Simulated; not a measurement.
# BaAgBi, single run

Launch command:

```bash
dft run input.yaml --threads 1 --pin off --max-ram 2560MiB --backend cpu --events-out ev --progress --plain --runs-dir out
```

input.yaml:

```yaml
crystal:
  lattice:
    - [2.469951, 4.278077, 0.0]
    - [-2.469951, 4.278077, 0.0]
    - [0.0, 0.0, 9.121815]
  atoms:
    - { symbol: Bi, position: [0.3333, 0.3334, 0.75] }
    - { symbol: Bi, position: [0.6666, 0.6667, 0.25] }
    - { symbol: Ba, position: [0.3333, 0.3334, 0.25] }
    - { symbol: Ba, position: [0.6666, 0.6667, 0.75] }
    - { symbol: Ag, position: [0.0, 0.0, 0.0] }
    - { symbol: Ag, position: [0.0, 0.0, 0.5] }
  symmetry: { tolerance: 0.0003 }
kpoints:
  mp_grid: { grid: [4, 4, 2], shift: [0, 0, 0] }
magnetization:
  spin_polarized: false
scf:
  occupations: { method: methfessel_paxton, width: 0.0349 }
  max_iter: 75
hamiltonian:
  pseudopotential: { kind: paw }
  xc: pbe
basis:
  ecutwfc: 420
output:
  forces: true
  stress: true
  eigenvalues: true
```

Origin of the cell: a database entry, scaled a little.

Output:

```
Error: YAML parse error: error: line 22 column 3: unknown field `pseudopotential`, expected one of xc, dispersion, noncollinear_xc, pseudopotentials, hubbard, deformation_potential_offset, integrals
  --> <input>:22:3
   |
20 |   max_iter: 75
21 | hamiltonian:
22 |   pseudopotential: { kind: paw }
   |   ^ unknown field `pseudopotential`, expected one of xc, dispersion, noncollinear_xc, pseudopotentials, hubbard, deformation_potential_offset, integrals
23 |   xc: pbe
24 | basis:
   |
```

Q: What went wrong?

A: It holds a misspelt key: `hamiltonian.pseudopotentials` typed as pseudopotential. The input was rejected before any iteration.

Time and hardware: the run behind this (6 atoms in its input) lasted 0.01 s of wall time on one thread (processor not recorded). The program was a development build.
